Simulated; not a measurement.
Band structure of VPbO3

```
V Pb O
1.0
     3.80005    0.00000    0.00000
     0.00000    3.80005    0.00000
     0.00000    0.00000    4.67030
V Pb O
1 1 3
Direct
  0.00000 0.00000 0.00000
  0.50000 0.50000 0.57080
  0.50000 0.00000 0.88060
  0.00000 0.50000 0.88060
  0.00000 0.00000 0.35800
```

Atoms are numbered in the order listed.

Structure: COD 4000425, as refined from experiment and not relaxed.

Semilocal functionals without U often leave such compounds metallic or with too small a gap, and the real magnetic order may differ.

The magnetic state is the one reached from the start moments; no search over orders was made, so it needn't be the ground state.

Spin–orbit coupling is left out, though it moves levels of the heavy atoms by tenths of an eV or more.

Level of theory: DFT, PBE, all-electron LAPW, scalar-relativistic.

Settings: a Γ-centred 9×9×8 k mesh, Fermi–Dirac smearing of 0.05 eV, basis error target 1 meV/atom, spin-polarised from start moments V1 1.5 μB, ending with a cell moment of 1.00 μB.

Points in fractions of the reciprocal vectors of this cell: Γ (0, 0, 0), X (0, 0.5, 0), M (0.5, 0.5, 0), Z (0, 0, 0.5), R (0, 0.5, 0.5), A (0.5, 0.5, 0.5). The path joins them by straight lines in the order Γ–X–M–Γ–Z–R–A–Z–X; legs that retrace an earlier one aren't tabulated. Energies are in eV from the Fermi level.

**Question.** Is there a gap?

**Answer.** None at this level of theory (metallic, semimetallic, or a small gap that the functional closes).

**Question.** List the levels between -5 and 5 eV at the symmetry points.

**Answer.** 
Γ spin-up: -4.48, -4.14, -3.19 (×2), -1.45, 1.04 (×2), 1.78, 2.08, 3.62
Γ spin-down: -4.47, -4.10, -3.14 (×2), 0.59, 1.55 (×2), 2.10, 2.50, 3.66
X spin-up: -4.95, -4.55, -4.17, -1.76, -0.20, 0.38, 0.86, 1.13, 1.63, 2.97, 4.70
X spin-down: -4.84, -4.82, -4.59, -4.12, -1.76, 0.96, 1.11, 1.65, 1.66, 1.92, 3.19, 4.75
M spin-up: -4.81 (×2), -3.88, -2.33, -0.24, 0.31 (×3), 3.61, 3.65 (×2), 4.59
M spin-down: -4.78 (×2), -3.60, -2.24, 0.76, 0.88 (×2), 1.34, 3.64 (×2), 3.87
Z spin-up: -4.58 (×2), -4.18, -3.26 (×2), -3.02, -1.45, 1.02, 1.08 (×2), 1.80, 3.10
Z spin-down: -4.59 (×2), -4.15, -3.20 (×2), -2.97, 0.59, 1.13, 1.63 (×2), 2.13, 3.52
R spin-up: -4.65, -4.27, -3.47, -2.71, -0.31, 0.67, 1.17, 1.77, 2.46, 3.51, 4.00
R spin-down: -4.69, -4.64, -4.31, -3.49, -2.58, 1.15, 1.49, 1.72, 2.04, 2.91, 3.58, 4.07
A spin-up: -3.36 (×2), -2.34, 0.02 (×2), 0.23, 2.01, 3.60, 4.19 (×2)
A spin-down: -4.79, -3.40 (×2), -2.24, 0.61 (×2), 2.13, 2.42, 3.85, 4.22 (×2)

The run behind this (5 atoms in its input) took 9 min of wall time on 2 threads (processor not recorded). The program was a development build.
